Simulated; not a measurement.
**GaAs: Pb on a Ga site**

All numbers are calculated (PBE, no spin polarisation, no spin-orbit coupling; PAW set soft_2, 420 eV, k-mesh 3×3×3), not measured.

The relaxed host crystal (Kohn–Sham gap 0.16 eV on this mesh):

```yaml
crystal:
  lattice:
    - [0.00000, 2.87299, 2.87299]
    - [2.87299, 0.00000, 2.87299]
    - [2.87299, 2.87299, 0.00000]
  atoms:
    - { symbol: Ga, position: [0.00000, 0.00000, 0.00000] }
    - { symbol: As, position: [0.25000, 0.25000, 0.25000] }
```

Supercell of 32 atoms, rows of the matrix [[1,1,-3],[1,1,1],[1,-3,1]] times the cell vectors; Pb on a Ga site at (0.000, 0.000, 0.000) in fractions of the cell above. Atoms are relaxed at the host's cell.

Distances from the Pb atom (Å), by shell of the perfect crystal:

```
shell  perfect crystal  relaxed, charge 0
 4 As             2.49               2.74
```

```json
{"charge": "0", "gap of the cell on the mesh (eV)": "0.00"}
```

Q: What do these numbers say about the valence and the carriers?

A: The host's gap is narrow at this level, and the cell is left with a partly filled band, so the electrons or holes that the defect brings lie in a band of the host and aren't shown to be bound to it.

No formation energy is given, since the neutral cell holds a carrier in a band.

Relaxed cell at charge 0:

```
GaAs Pb_Ga charge 0
1.0
    -5.7460   -5.7460    5.7460
     5.7460    5.7460    5.7460
    -5.7460    5.7460   -5.7460
Pb Ga As
1 15 16
Direct
  0.2500 0.5000 0.2500
  0.5026 0.5000 0.9957
  0.2500 0.7526 0.9957
  0.7500 0.5000 0.7500
  0.5043 0.7543 0.7569
  0.2500 0.0000 0.7500
  0.9957 0.5000 0.5026
  0.7569 0.7543 0.5043
  0.5043 0.0069 0.5043
  0.2500 0.2457 0.5026
  0.9957 0.7526 0.2500
  0.7500 0.0000 0.2500
  0.5026 0.2457 0.2500
  0.9974 0.9931 0.9974
  0.7431 0.2474 0.9974
  0.9974 0.2474 0.7431
  0.9748 0.2248 0.9748
  0.2500 0.2486 0.7519
  0.9986 0.5000 0.7519
  0.5014 0.2532 0.5014
  0.2500 0.5000 0.5252
  0.0032 0.7514 0.5014
  0.7519 0.2486 0.2500
  0.5252 0.5000 0.2500
  0.2500 0.7752 0.2500
  0.9986 0.0019 0.2500
  0.7519 0.5000 0.9986
  0.5014 0.7514 0.0032
  0.2500 0.0019 0.9986
  0.7481 0.7468 0.7481
  0.4968 0.9981 0.7481
  0.7481 0.9981 0.4968
```

Caveats: the run had no spin, so the odd electron couldn't take a moment, and a state with one unpaired electron may lie lower; small supercell, so energies and levels can be off by tenths of an eV; the atoms kept the symmetry of the start, so a distorted state could lie lower.

Wall times, where recorded: PBE cell relaxation (2 atoms), 2 s; PBE single point (32 atoms), 15 s; PBE relaxation (32 atoms), 84 s. They ran on 8 threads of Arm Neoverse V1. Launch command: `dft run input.yaml --threads 8 --pin off --max-ram 16384MiB --backend cpu --events-out ev --progress --plain --runs-dir out`. This isn't a like-for-like benchmark. The machines were shared, so the times are rough. The program was a development build.
